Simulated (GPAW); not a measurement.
TiAl3:

```
Ti Al
1.0
     3.95567    0.00000    0.00000
     0.00000    3.95567    0.00000
     0.00000    0.00000    3.95567
Ti Al
1 3
Direct
  0.00000 0.00000 0.00000
  0.00000 0.50000 0.50000
  0.50000 0.00000 0.50000
  0.50000 0.50000 0.00000
```

The cell comes from a database or a generator and needn't be the stable form of this composition.

| Item | Value |
| --- | --- |
| Program | GPAW 26.7.0 |
| Task | relaxation of cell and atoms |
| Functional | PBEsol |
| Dispersion | D3 |
| Potentials or basis | PAW data sets generated in the run's folder for this functional |
| Cutoff | 600 eV |
| Basis | pw |
| k mesh | 7 × 7 × 7 |
| Occupations | fermi-dirac, width 0.05 eV |
| Spin | no spin polarisation |

At the start: pressure -3.2 GPa; volume 15.47 Å³/atom.

Question: How do energy, volume and symmetry change on relaxing?

Answer: Over 3 steps the energy falls by 4.0 meV/atom and the volume is 15.01 Å³/atom (-3.0 %); space group Pm-3m (No. 221, to 0.05 Å).

The path:
```tsv
step	energy change (eV)	largest force (eV/Å)	pressure (GPa)	volume (Å³)
1	0.0000	0.0000	-3.23	61.90
2	-0.0037	0.0000	-2.88	61.69
3	-0.0160	0.0000	0.10	60.05
```

Final structure:
```cif
data_structure
_symmetry_space_group_name_H-M 'P 1'
_symmetry_Int_Tables_number 1
_cell_length_a 3.9159
_cell_length_b 3.9159
_cell_length_c 3.9159
_cell_angle_alpha 90.000
_cell_angle_beta 90.000
_cell_angle_gamma 90.000
_cell_volume 60.05
loop_
_atom_site_label
_atom_site_type_symbol
_atom_site_fract_x
_atom_site_fract_y
_atom_site_fract_z
_atom_site_occupancy
Ti1 Ti 0.00000 0.00000 0.00000 1
Al1 Al 0.00000 0.50000 0.50000 1
Al2 Al 0.50000 0.00000 0.50000 1
Al3 Al 0.50000 0.50000 0.00000 1
```

Caveat: the real-space grid changes only in steps as the cell moves; pairwise dispersion overbinds metals, which lowers pressure and volume.

The PBEsol+D3 cell relaxation behind this (4 atoms in its input) took 45 s of wall time on one thread of Arm Neoverse V2. The host was shared with other jobs, which can slow a run.
